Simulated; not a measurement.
All numbers below come from an electronic-structure code, DFT PBE, scalar-relativistic, plane waves, PAW. All cells share a 420 eV cutoff and Γ-centred k meshes spaced at most about 0.3 Å⁻¹ (about 0.25 or finer for metals, 2π included). Collinear spin in cells that started with moments and kept them past the coarse steps, no spin elsewhere.

These are static total energies at zero pressure. Lower structures may exist.

Question: Which of these relaxed structures of Ti2Co is the lowest in energy?
A. Space group Cmmm (No. 65), orthorhombic, a = 4.838 Å, b = 7.512 Å, c = 2.492 Å. Around Ti lie 1 Co at 2.45 Å, 5 Ti at 2.49–2.68 Å and 2 Co at 2.75 Å; around Co lie 2 Ti at 2.45 Å, 2 Co at 2.49 Å and 4 Ti at 2.75 Å.
B. Space group Fd-3m (No. 227), cubic, a = 7.112 Å. Ti is surrounded by 6 Ti at 2.51 Å and 6 Co at 2.95 Å; Co has 12 Ti at 2.95 Å and 4 Co at 3.08 Å.
C. Space group P4/mmm (No. 123), tetragonal, a = 4.533 Å, c = 7.704 Å. Ti on a site of symmetry mmm is surrounded by 2 Co at 2.27 Å, 4 Ti at 2.73 Å and 4 Ti at 3.21 Å; Ti on a site of symmetry 4mm has 1 Co at 2.33 Å, 4 Ti at 2.73 Å and 1 Ti at 3.05 Å; Co on its first site has 2 Ti at 2.33 Å; around Co on its second site lie 4 Ti at 2.27 Å.

Answer: B. It has the cubic Laves (C15) type, space group Fd-3m (No. 227); the next, A, with space group Cmmm (No. 65), lies 87 meV/atom higher. Largest moments: B 1.3 μB, A no spin, C 1.6 μB. Counting all near atoms (those within 1.25 times the shortest distance at each site; a plus sign parts nearer from farther groups), the lowest has Ti 6+6, Co 16 and the next has Ti 8, Co 4+4. Even the lowest lies +0.44 eV/atom against the elements.

Another magnetic order may lie lower. The Fd-3m cell at 15.0 Å³/atom was relaxed from a cell as deposited in COD. Trial moments died out on the coarse mesh in Cmmm; another magnetic start might hold. Cells relaxed within their symmetry can be saddle points. Some types were kept out of the candidates beforehand, so the set may lack a known form.

Wall times, where recorded: PBE single point (3 atoms), 18 s; PBE cell relaxation (3 runs, 3 to 6 atoms), 3.4 to 9.6 min each. They ran on one thread of Intel Xeon Platinum 8375C (Ice Lake). Launch command: `dft run input.yaml --threads 1 --pin off --max-ram 2560MiB --backend cpu --events-out ev --progress --plain --runs-dir out`. Each time covers all that its run computed. The hosts were shared, and the program was a development build.
